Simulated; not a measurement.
**EuS under changes of volume**

One of the cells (26.424 Å³/atom); the others are scaled copies at fixed shape and fractional positions:

```xyz
2
Lattice="0.0000 2.9785 2.9785 2.9785 0.0000 2.9785 2.9785 2.9785 0.0000" Properties=species:S:1:pos:R:3 pbc="T T T"
Eu    0.0000    0.0000    0.0000
S     2.9785    2.9785    2.9785
```

* Program: an electronic-structure code
* Functional: PBE
* Potentials or basis: JTH PAW
* Cutoff: 780 eV (not typed: the program's choice for these potentials)
* k mesh: 8 × 8 × 8
* Occupations: fermi-dirac, width 0.05 eV
* Spin: collinear spin, ferromagnetic start
* Starting moments: [7.0, 0.0] μB

```tsv
volume (Å³/atom)	energy over the lowest point (meV/atom)	pressure (GPa)	moment (μB per cell)
24.838	0.00	-0.2	6.94
25.367	2.43	-1.3	6.95
25.895	8.32	-2.3	6.96
26.424	17.31	-3.2	6.97
26.952	29.02	-3.9	6.97
27.481	43.14	-4.6	6.98
28.009	?	?	?
```

Question: What does the run at 28.009 Å³/atom give?

Answer: Energy over the lowest point 59.40 meV/atom; pressure -5.3 GPa; moment 6.98 μB per cell.

Worked out: A Birch-Murnaghan fit of order 3 (a polynomial in V^(-2/3)) to the other rows has its minimum at 24.77 Å³/atom, just outside them, with B0 = V·E''(V) = 57 GPa and B' = 4.8. It gives 59.37 meV/atom at 28.009 Å³/atom, against the run's 59.40, and -dE/dV = -5.2 GPa, against -5.3. A straight line through the other rows of the moment, of slope 0.0146 μB per Å³/atom, extrapolates to 6.99 μB, against the run's 6.98.

Energies are extrapolated to zero smearing.

Caveats: a cell with one magnetic atom can't hold antiferromagnetic order, which such compounds often take; without U or exact exchange the f levels are misplaced, which can close gaps and shift moments and volumes.

Cost: 7 timed runs behind this (PBE single point; inputs of 2 atoms) needed 5.8 to 9.1 s of wall time each (median 7.5 s), on 2 threads of Arm Neoverse V2. Launch command: `dft run input.yaml --threads 2 --pin off --max-ram 5120MiB --backend cpu --events-out ev --progress --plain --runs-dir out`. The hosts were shared, so the times are rough. The program was a development build.
